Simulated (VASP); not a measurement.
ZnCo3C:

```
Zn Co C
1.0
     3.72695    0.00000    0.00000
     0.00000    3.72695    0.00000
     0.00000    0.00000    3.72695
Zn Co C
1 3 1
Direct
  0.00000 0.00000 0.00000
  0.50000 0.00000 0.50000
  0.50000 0.50000 0.00000
  0.00000 0.50000 0.50000
  0.50000 0.50000 0.50000
```

The cell comes from a database or a generator and needn't be the stable form of this composition.

| Property | Result |
| --- | --- |
| Program | VASP 6.6.1 |
| Task | single point |
| Functional | PBE |
| Potentials or basis | VASP PAW PBE potentials, release 64 (Zn, Co, C) |
| Cutoff | 520 eV |
| k mesh | 7 × 7 × 7 |
| Occupations | fermi-dirac, width 0.05 eV |
| Spin | collinear spin, ferromagnetic start |
| Starting moments | [0.0, 2.0, 2.0, 2.0, 0.0] μB |

On this cell: pressure 1.1 GPa; largest force zero by symmetry; net moment 1.08 μB per cell; site moments Zn -0.03; Co +0.39; C -0.03 μB; band gap on the k mesh none (metal or under the smearing width).

The same run follows on a disturbed copy (atoms moved at random, drawn with an rms of 0.05 Å):

```
Zn Co C
1.0
     3.72695    0.00000    0.00000
     0.00000    3.72695    0.00000
     0.00000    0.00000    3.72695
Zn Co C
1 3 1
Direct
  0.01674 0.00540 0.99866
  0.50598 0.99645 0.50633
  0.50248 0.51048 0.99868
  0.00953 0.50310 0.49548
  0.51122 0.50846 0.49654
```

What does the disturbed cell give?

The energy (extrapolated to zero smearing) moves by +6.4 meV/atom; pressure 1.5 GPa; largest force 0.961 eV/Å; net moment 1.08 μB per cell; site moments Zn -0.03; Co +0.39, +0.40; C -0.03 μB; band gap on the k mesh none (metal or under the smearing width).

Forces on the atoms (eV/Å):
```
Zn  -0.249  0.038  0.037
Co   0.118  0.936 -0.181
Co   0.211 -0.251 -0.059
Co  -0.046 -0.053  0.106
C   -0.034 -0.671  0.097
```

Stress tensor (GPa, compression positive):
```
 1.30 -0.08 -0.08
-0.08  1.78 -0.02
-0.08 -0.02  1.32
```

Of two timed runs behind this (PBE single point; inputs of 5 atoms), the shorter needed 49 s of wall time and the longer 5.8 min, on one MPI rank of Intel Xeon Platinum 8559C (Emerald Rapids). Launch command: `mpirun -np 1 vasp_std > vasp.out`. The hosts were shared with other jobs, which can slow a run.
